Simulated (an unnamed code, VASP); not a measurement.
## ZrB in VASP and in the unnamed code

```
CELL_PARAMETERS angstrom
0.00000 2.32500 2.32500
2.32500 0.00000 2.32500
2.32500 2.32500 0.00000
ATOMIC_POSITIONS crystal
Zr 0.00000 0.00000 0.00000
B 0.50000 0.50000 0.50000
```

Alike in both runs: task relaxation of cell and atoms; functional BLYP; dispersion D3(BJ); k mesh 10 × 10 × 10; occupations fermi-dirac, width 0.05 eV; no spin polarisation.

|  | VASP | unnamed code |
| --- | --- | --- |
| version | VASP 6.6.1 | unnamed code |
| potentials or method | VASP PAW PBE potentials, release 64 (Zr_sv, B) | unnamed-code PAW |
| plane-wave cutoff (eV) | 600 | 420 |
| valence electrons in the cell | 15 | 15 |

```tsv
	VASP	unnamed code	unnamed code less VASP
gap on the k mesh at the Fermi level, each at its own relaxed structure (eV)	none	none	-
relaxed volume (Å³/atom)	14.34	14.32	-0.028
relaxed cell length with the largest relative difference (Å)	3.436	3.434	-0.0023
energy change over the relaxation (meV/atom)	-140	-136	+4.7
```

A gap of «none» marks a metal or a gap that the smearing closes.

Caveats: the volume moved by +14 % from the deposited cell, more than functionals usually miss; pairwise dispersion overbinds metals, which lowers pressure and volume; the PAW data sets were made with another functional, which shifts forces and pressure a little (VASP); the plane-wave basis is chosen anew once the cell has moved, so the energies of steps on either side of that aren't comparable (unnamed code); the PAW data sets come from PBE, with cores solved anew for the run's functional, which leaves a small shift of forces and pressure (unnamed code). Zero-point motion and thermal expansion aren't in these numbers.

Run times:

|  | VASP | unnamed code |
| --- | --- | --- |
| wall time | not given | 4.9 s |
| run on | 1 core | 2 threads |
| processor | Intel Xeon Platinum 8488C (Sapphire Rapids) | Arm Neoverse V1 |
| launch command | `mpirun -np 1 vasp_std > vasp.out` | `dft run input.yaml --threads 2 --pin off --max-ram 5632MiB --backend cpu --events-out ev --progress --plain --runs-dir out` |

Each time is that of a single run on a host shared with other jobs, which can slow it. The unnamed code's time covers its whole relaxation, of 7 steps. The unnamed code was a development build. These times show the scale of the cost.
